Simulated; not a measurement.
Space group Pm-3m (No. 221). a = 3.819 Å, b = 3.819 Å, c = 3.819 Å, α = 90.00°, β = 90.00°, γ = 90.00°
| atom | site | symmetry | x | y | z |
| --- | --- | --- | --- | --- | --- |
| Mg | 1a | m-3m | 0.0000 | 0.0000 | 0.0000 |
| Ni | 3c | 4/mm.m | 0.0000 | 0.5000 | 0.5000 |
| C | 1b | m-3m | 0.5000 | 0.5000 | 0.5000 |

Equation of state of this MgNi$_{3}$C structure (not necessarily the ground state), with shape and atoms relaxed at each volume where symmetry leaves them free. It has no gap at any of these volumes. Level of theory: DFT PBE, scalar-relativistic, plane waves, PAW.

Cutoff 420 eV; k points 10×10×10 on the computed 5-atom cell (Γ-centred); Gaussian smearing, width 0.10 eV; no spin polarisation.

| V (Å³/atom) | E − E(largest V) (meV/atom) | P (GPa) |
| --- | --- | --- |
| 9.800 | 58.87 | 29.58 |
| 10.134 | 7.26 | 20.27 |
| 10.468 | -26.49 | 12.38 |
| 10.803 | -45.09 | 5.69 |
| 11.137 | -50.84 | 0.01 |
| 11.471 | -45.68 | -4.81 |
| 11.805 | -31.26 | -8.90 |
| 12.250 | 0.00 | -13.41 |

Task: Fit a third-order Birch–Murnaghan equation to E(V).

Result: V0 = 11.14 Å³/atom, B0 = 174 GPa, B0' = 4.4.

Spin polarisation was left out, and a magnetic state may lie lower.

Wall time of the runs with 5 atoms in the input, where recorded: PBE single point (7 runs), 6.1 to 9.1 s each; PBE cell relaxation, 32 s. They ran on one thread of Arm Neoverse V1. Each time covers all that its run computed. The hosts were shared with other jobs. The program was a development build.
